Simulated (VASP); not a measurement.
Crystal: SnAs.

```
CELL_PARAMETERS angstrom
0.00000 2.84050 2.84050
2.84050 0.00000 2.84050
2.84050 2.84050 0.00000
ATOMIC_POSITIONS crystal
Sn 0.00000 0.00000 0.00000
As 0.50000 0.50000 0.50000
```

```yaml
Program: VASP 6.6.1
Task: relaxation of cell and atoms
Functional: r2SCAN
Dispersion: rVV10
Potentials_or_basis: VASP PAW PBE potentials, release 64 (Sn_d, As)
Cutoff: 520 eV
k_mesh: 10 × 10 × 10
Occupations: gaussian, width 0.02 eV
Spin: no spin polarisation
```

At the start: pressure 2.1 GPa; volume 22.92 Å³/atom.

Problem. How do energy, volume and symmetry change on relaxing?

Solution. Over 3 steps the energy falls by 4.0 meV/atom and the volume is 23.53 Å³/atom (+2.7 %); space group Fm-3m (No. 225, to 0.05 Å).

Step by step:
```tsv
step	energy change (eV)	largest force (eV/Å)	pressure (GPa)	volume (Å³)
1	0.0000	0.0000	2.13	45.84
2	-0.0046	0.0000	-1.28	47.89
3	-0.0079	0.0000	0.01	47.06
```

Final structure:
```xyz
2
Lattice="0.0000 2.8656 2.8656 2.8656 0.0000 2.8656 2.8656 2.8656 0.0000" Properties=species:S:1:pos:R:3 pbc="T T T"
Sn    0.0000    0.0000    0.0000
As    2.8656    2.8656    2.8656
```

Caveat: the PAW data sets were made with another functional, which shifts forces and pressure a little; pairwise dispersion overbinds metals, which lowers pressure and volume.

Cost: the VASP run behind this (2 atoms in its input) took 5.2 min of wall time on one MPI rank of Intel Xeon Platinum 8488C (Sapphire Rapids). The command was `mpirun -np 1 vasp_std > vasp.out`. The host was shared with other jobs, which can slow a run.
